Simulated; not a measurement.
# TiS3 (P2_1/m): relaxation of cell and atoms with PBEsol

Aim: the relaxation of cell and atoms of TiS3 with PBEsol.

Everything below comes from runs of the program. Logs are shortened: lines on timing, memory, paths and dates and some standing lists are left out, and cuts for length are marked.

### 1 The crystal as given

It takes space group P2_1/m (No. 11, monoclinic). Conventional cell: a = 4.948 Å, b = 3.379 Å, c = 8.748 Å, α = 90.00°, β = 97.62°, γ = 90.00°. Ti (site symmetry m) has 8 S at 2.44 to 2.64 Å as nearest neighbours. S (site symmetry m) is surrounded by 1 S at 2.12 Å. S (site symmetry m) has 4 Ti at 2.44 to 2.64 Å as nearest neighbours. S (site symmetry m) has 1 S at 2.12 Å as nearest neighbours.

### 2 Relaxation of cell and atoms, PBEsol

The input, input.yaml:

```yaml
crystal:
  lattice:
    - [4.9476, 0.0, 0.0]
    - [0.0, 3.3787, 0.0]
    - [-1.159538379, 0.0, 8.6707107643]
  atoms:
    - { symbol: Ti, position: [0.7128, 0.75, 0.849] }
    - { symbol: Ti, position: [0.2872, 0.25, 0.151] }
    - { symbol: S, position: [0.1117, 0.75, 0.327] }
    - { symbol: S, position: [0.8883, 0.25, 0.673] }
    - { symbol: S, position: [0.2399, 0.75, 0.9486] }
    - { symbol: S, position: [0.7601, 0.25, 0.0514] }
    - { symbol: S, position: [0.5386, 0.75, 0.3236] }
    - { symbol: S, position: [0.4614, 0.25, 0.6764] }
hamiltonian:
  xc: pbesol
  pseudopotentials: { kind: paw }
kpoints:
  mp_grid: { grid: [5, 6, 3] }
scf:
  occupations: { method: fermi_dirac, width: 0.05 }
output:
  forces: true
  stress: true
  eigenvalues: true
relax:
  f_tol: 0.01
  max_steps: 40
  cell: { stress_tol: 0.05 }
```

Potentials or basis: built-in PAW.

The run is started by

```sh
dft run input.yaml --threads 4 --pin off --max-ram 11264MiB --backend cpu --events-out ev --progress --plain --runs-dir out
```

Standard output:

```text
Warning: RAYON_NUM_THREADS=4 ignored (pool sized by the plan → 4); use --threads N
Engine: dft, aarch64-unknown-linux-gnu
Pseudopotentials: kind: paw
Pseudopotential: Ti, paw, valence charge 12, recommended cutoff 420 eV (normal), Ti.paw
Pseudopotential: S, paw, valence charge 6, recommended cutoff 420 eV (normal), S.paw
Functional definition: PBEsol
  exchange = pbesol_x
  correlation = pbesol_c
Crystal: 8 atoms, lattice volume = 144.944 Å³
Basis set: ecut = 420 eV, 2841 PW (Γ), exchange–correlation on 72×48×120 points (8 copies of the dense FFT grid, shifted against one another)
Bands: 38, of which v1, the nominal top of the filled ones, is band 30 counted from 1 (29 counted from 0)
Symmetry: 4 space group operations
Space group: P21/m (ITA 11), of the structure as read, at distance tolerance 5.3e-5 Å
k-points: 32 of 90
Non-local potential: Ti, projectors of the file, l = 0: 3, l = 1: 2, l = 2: 3, l = 3: 1
Non-local potential: S, projectors of the file, l = 0: 2, l = 1: 2, l = 2: 2
PAW form: soft (Blöchl's): semilocal exchange-correlation on the pseudo side does not see the compensation charge
PAW frozen core: Ti, regenerated for the run's functional, and the local potential with it (the file was generated under x = pbe(κ = 0.804, μ = 0.2195149727645171), c = pbe(β = 0.06672455060314922))
PAW frozen core: S, regenerated for the run's functional, and the local potential with it (the file was generated under x = pbe(κ = 0.804, μ = 0.2195149727645171), c = pbe(β = 0.06672455060314922))
PAW one-centre angular grid: Ti, 590 points (default); XC on 64 Gauss nodes
PAW one-centre angular grid: S, 110 points (default); XC on 64 Gauss nodes
Initial density: superposition of atomic densities (neutral atoms: chi_scale 0, normalization atom), corrected by the library's trained network
Initial wavefunctions: pseudopotential atomic-orbital guess
Functional: x = pbesol(κ = 0.804, μ = 0.12345679012345678), c = pbesol(β = 0.046)
SCF iter   1: F=—  HF=-10265.602046 eV  |F-HF|=—  |Δ(HF+E_count)|=         —  Δρ=7.05e-3  dr2=2.04e-1  ethr=1.77e-3  ⟨swp⟩=6.0  Hψ=5202  notcnv=0  defer=2
preconditioner: auto → Resta (q_TF=auto, 2.355 Å⁻¹)  ε∞=8.1  [insulator: Δε(μ)=0.256 eV  Ē_g=7.700 eV  σ=0.050 eV  W_gap=0.84  n_scr=30 (ndim 8)  ℏωp=20.5 eV  f_vac=0.002  D(μ)=0.21/eV (n_scr^D=0)  ε∞_Penn≈8.1]
SCF iter   2: F=—  HF=-10265.586166 eV  |F-HF|=—  |Δ(HF+E_count)|=   1.59e-2  Δρ=3.61e-3  dr2=5.62e-2  ethr=3.40e-4  ⟨swp⟩=2.0  Hψ=1634  notcnv=0  defer=44
SCF iter   3: F=—  HF=-10265.580943 eV  |F-HF|=—  |Δ(HF+E_count)|=   5.22e-3  Δρ=6.04e-4  dr2=8.37e-4  ethr=9.36e-5  ⟨swp⟩=2.2  Hψ=1614  notcnv=0  defer=53
SCF iter   4: F=—  HF=-10265.580870 eV  |F-HF|=—  |Δ(HF+E_count)|=   7.28e-5  Δρ=1.52e-4  dr2=2.62e-5  ethr=1.39e-6  ⟨swp⟩=2.1  Hψ=1853  notcnv=0  defer=53
SCF iter   5: F=—  HF=-10265.580864 eV  |F-HF|=—  |Δ(HF+E_count)|=   6.55e-6  Δρ=4.36e-5  dr2=3.02e-6  ethr=4.36e-8  ⟨swp⟩=2.5  Hψ=2205  notcnv=0  defer=53
[... 76 lines left out ...]
--- Per-component energies (eV) ---
  E_band       = -392.420404
  E_kinetic    = 1188.687992
  E_local      = -3731.518963  (includes V_loc(G=0)·N_el)
  E_nonlocal   = 188.662009
  E_hartree    = 1550.820029
  E_xc         = -773.478191
  E_vxc        = -771.684852  (∫ρ·V_xc dr)
  E_paw        = -5548.269328  (= ΣΔE_a)
  E_vpaw       = -368.206897  (= ΣTr[D̂ρ^β])
  E_aug_tail   = 0.000250  (compensation charges beyond the density's cutoff)
  E_ewald      = -3141.235943
  E_core_change = 0.650464  (= ΣΔE_core)
  E_smearing   = -0.003810  (= −TS)
  E_closure    = -0.000000  (closes the sum)
  Σ components = -10265.685492   (vs F -10265.685492, Δ=0.00e0)
--- Forces (eV/Å), atoms counted from 1 ---
  atom   1  Ti     0.00659537     0.00000000     0.00146978
  atom   2  Ti    -0.00659537    -0.00000000    -0.00146978
  atom   3  S      0.00737989     0.00000000    -0.00804696
  atom   4  S     -0.00737989    -0.00000000     0.00804696
  atom   5  S      0.00438757     0.00000000     0.00458489
  atom   6  S     -0.00438757    -0.00000000    -0.00458489
  atom   7  S     -0.00038106    -0.00000000     0.00746841
  atom   8  S      0.00038106     0.00000000    -0.00746841
  max |Σ_I F_I| component: 8.67e-19 eV/Å
--- Stress (GPa, compression-positive) ---
       -0.026603       0.000000       0.028125
        0.000000      -0.006029       0.000000
        0.028125       0.000000      -0.000643
  P = ⅓ Tr σ = -0.0111 GPa (-0.111 kbar)
--- Band table (eV; the first three rows and the last of 32) ---
  k-point 0: bands = ["-48.6741", "-48.6726", "-25.1489", "-25.1318", "-25.0803", "-25.0763", "-24.8924", "-24.8808", "-7.7875", "-7.4724", "-5.2251", "-3.4039", "-2.3498", "-2.3116", "1.3343", "1.6855", "2.7762", "2.9092", "3.1121", "4.5824", "4.6766", "5.4184", "5.9181", "6.8206", "7.1544", "7.1955", "7.5196", "7.6644", "8.1334", "8.1543", "8.4819", "8.7598", "10.3981", "10.5585", "10.8607", "10.8943", "11.0207", "11.1663"]
  k-point 1: bands = ["-48.6741", "-48.6726", "-25.1489", "-25.1319", "-25.0803", "-25.0763", "-24.8924", "-24.8808", "-7.7223", "-7.5536", "-5.1982", "-3.4037", "-2.3460", "-2.3156", "1.4142", "1.6845", "2.0987", "2.9185", "3.9374", "4.5579", "4.6956", "5.4843", "5.9445", "6.5386", "6.9115", "7.3135", "7.5255", "7.6574", "8.1028", "8.1158", "8.3356", "8.9329", "10.3896", "10.5391", "10.8642", "10.9097", "10.9595", "11.1507"]
  k-point 2: bands = ["-48.6721", "-48.6708", "-25.1422", "-25.1296", "-25.1077", "-25.1064", "-24.8886", "-24.8785", "-7.6341", "-7.3705", "-5.0682", "-3.3741", "-2.2366", "-2.2012", "1.4916", "1.6681", "2.9637", "3.0906", "3.1744", "3.9445", "4.3456", "5.2032", "5.3000", "6.7001", "6.8885", "6.9540", "7.0343", "7.0775", "7.2282", "7.6706", "9.1159", "9.3606", "10.3765", "10.4712", "10.7325", "10.7334", "10.9727", "11.0386"]
  k-point 31: bands = ["-48.6654", "-48.6654", "-25.1966", "-25.1966", "-25.1180", "-25.1180", "-24.8764", "-24.8764", "-6.8633", "-6.8633", "-3.8065", "-3.8065", "-3.0287", "-3.0287", "2.2244", "2.2244", "3.2677", "3.2677", "4.1708", "4.1708", "4.3645", "4.3645", "4.7351", "4.7351", "6.0140", "6.0140", "6.2405", "6.2405", "6.7319", "6.7319", "9.5031", "9.5031", "10.1315", "10.1315", "10.1553", "10.1553", "11.2106", "11.2106"]
--- Relaxed structure (5 steps of the walk, 5 accepted, 1 SCFs on fresh bases) ---
  F+E_penalty+E_count = -10265.68549242 eV   max|allowed force component| = 8.047e-3 eV/Å   (the final SCF, on the basis selected at the relaxed cell)
  cell:  # Å, volume = 144.9140 Å³
    - [4.895000246365026, -1.2742084270481763e-18, 0.011477049194493062]
    - [-8.701528038781779e-19, 3.3706116299921174, -3.9670387220660376e-18]
    - [-1.1270972748163979, -9.881927894788432e-18, 8.780476329196476]
  atoms:
    - { symbol: Ti, position: [0.7157059982721201, 0.7500000000000001, 0.8481170446074515] }
    - { symbol: Ti, position: [0.2842940017278799, 0.25000000000000006, 0.15188295539254854] }
    - { symbol: S, position: [0.11443558057381448, 0.7500000000000001, 0.32135712955203766] }
    - { symbol: S, position: [0.8855644194261856, 0.25000000000000006, 0.6786428704479625] }
    - { symbol: S, position: [0.23834033296079743, 0.7500000000000001, 0.9498410026479075] }
    - { symbol: S, position: [0.7616596670392025, 0.25000000000000006, 0.050158997352092484] }
    - { symbol: S, position: [0.5329358952592409, 0.7500000000000001, 0.31928543789108915] }
    - { symbol: S, position: [0.4670641047407589, 0.25000000000000006, 0.6807145621089108] }
```

Run time: 17 s. Hardware: 4 threads of Arm Neoverse V2, shared host; peak memory 0.52 GiB.

What came out:

```yaml
Free_energy: -10265.6855 eV
Relaxed_volume: 18.11 Å³/atom
Relaxed_cell: a = 4.895 Å, b = 3.371 Å, c = 8.853 Å, α = 90.00°, β = 97.18°, γ = 90.00°
Space_group_after_relaxing_to_0.05_Å: P2_1/m (No. 11)
Energy_gained_by_relaxing: 13.1 meV/atom
Ionic_steps: 6
Pressure_after_relaxing: 0.0 GPa
Largest_force_after_relaxing: 0.011 eV/Å
Band_gap_on_the_k_mesh: 0.18 eV, indirect (least direct gap 0.22 eV)
```

Forces in eV/Å, atoms in the order of the input:
```
Ti   0.007  0.000  0.001
Ti  -0.007  0.000 -0.001
S    0.007  0.000 -0.008
S   -0.007  0.000  0.008
S    0.004  0.000  0.005
S   -0.004  0.000 -0.005
S    0.000  0.000  0.007
S    0.000  0.000 -0.007
```

Step by step:
```csv
step,energy change (eV),largest force (eV/Å),volume (Å³)
1,0.0000,1.1217,144.94
2,-0.0858,0.3043,146.28
3,-0.1031,0.0591,144.53
4,-0.1043,0.0257,144.79
5,-0.1046,0.0109,144.91
6,-0.1046,0.0109,144.91
```

Final structure:
```xyz
8
Lattice="4.8950 0.0000 0.0115 0.0000 3.3706 0.0000 -1.1271 0.0000 8.7805" Properties=species:S:1:pos:R:3 pbc="T T T"
Ti    2.5475    2.5280    7.4551
Ti    1.2204    0.8427    1.3369
S     0.1980    2.5280    2.8230
S     3.5699    0.8427    5.9690
S     0.0961    2.5280    8.3428
S     3.6718    0.8427    0.4492
S     2.2489    2.5280    2.8096
S     1.5190    0.8427    5.9824
```

Levels at points of the mesh, in eV from the valence-band top:
| k point | band 26 | band 27 | band 28 | band 29 | band 30 | band 31 | band 32 | band 33 | band 34 | band 35 |
| --- | --- | --- | --- | --- | --- | --- | --- | --- | --- | --- |
| (0.00, 0.00, 0.00) | -0.96 | -0.63 | -0.49 | -0.02 | 0.00 | 0.33 | 0.61 | 2.24 | 2.40 | 2.71 |
| (0.00, -0.50, 0.00) | -2.58 | -2.26 | -2.26 | -1.17 | -1.17 | 1.94 | 1.94 | 1.99 | 1.99 | 2.93 |

Caveat: odd divisions of the mesh miss points on the zone boundary, where band edges often lie, so the gap on the mesh can be too wide; the plane-wave basis is chosen anew once the cell has moved, so the energies of steps on either side of that aren't comparable; this functional lacks dispersion, which binds the layers, so the pressure and a relaxed spacing across them are unreliable; the PAW data sets come from PBE, with cores solved anew for the run's functional, which leaves a small shift of forces and pressure. A k mesh can miss the band edges.
